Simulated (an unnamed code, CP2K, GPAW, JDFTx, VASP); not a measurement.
# SiRu: programs and potentials compared

```
Ru Si
1.0
     2.91612    0.00000    0.00000
     0.00000    2.91612    0.00000
     0.00000    0.00000    2.91612
Ru Si
1 1
Direct
  0.00000 0.00000 0.00000
  0.50000 0.50000 0.50000
```

The cell comes from a database or a generator and needn't be the stable form of this composition.

Alike in all runs: task single point; functional LDA; k mesh 9 × 9 × 9; occupations gaussian, width 0.02 eV; no spin polarisation; no spin-orbit coupling. LDA stands for any of its common fits. Pressure is positive in compression and, in plane waves, holds the error of the finite cutoff.

```csv
program and potentials,plane-wave cutoff (eV),notes,pressure (GPa)
"JDFTx, PseudoDojo-SR-LDA-0.4.1-standard with smoothed tails",1197,10 valence electrons an atom on average,-6.16
"unnamed code, all-electron LAPW, scalar-relativistic",-,-,-6.14
"VASP, LDA PAW files Ru, Si, 500 eV",500,6 valence electrons an atom on average,?
"CP2K, GTH_POTENTIALS Ru GTH-PADE-q16, Si GTH-PADE-q4; TZVP-MOLOPT-PBE-GTH basis",-,atomic basis; 10 valence electrons an atom on average,-5.58
"GPAW, the program's PAW data sets (release 1.2.1) made for this functional",600,10 valence electrons an atom on average,-5.28
```

**Question.** Estimate from the other rows what the run with VASP, LDA PAW files Ru, Si, 500 eV gave.

**Answer.** Pressure -5.05 GPa. The other rows, which needn't bracket it: pressure -6.16 to -5.28.

Time and hardware:

|  | JDFTx | unnamed code | VASP | CP2K | GPAW |
| --- | --- | --- | --- | --- | --- |
| wall time | - | 3 s | - | - | - |
| run on | 1 thread | 1 thread | 1 core | 1 thread | 1 thread |
| processor | Intel Xeon Platinum 8375C (Ice Lake) | AMD EPYC 9R45 (Zen 5) | Intel Xeon Platinum 8488C (Sapphire Rapids) | AMD EPYC 7R43 (Zen 3) | Arm Neoverse V1 |
| launch command | `jdftx -c 1 -i SiRu.in -o SiRu.out` | `dft run input.yaml --threads 1 --pin off --max-ram 3072MiB --backend cpu --events-out ev --progress --plain --runs-dir out` | `mpirun -np 1 vasp_std > vasp.out` | `OMP_NUM_THREADS=1 cp2k.psmp -i siru_scf.inp -o siru_scf.out` | `OMP_NUM_THREADS=1 python run.py` |

Each run was timed once on a host shared with other jobs, which can slow it. A run may also have computed things that aren't shown. The unnamed code was a development build.
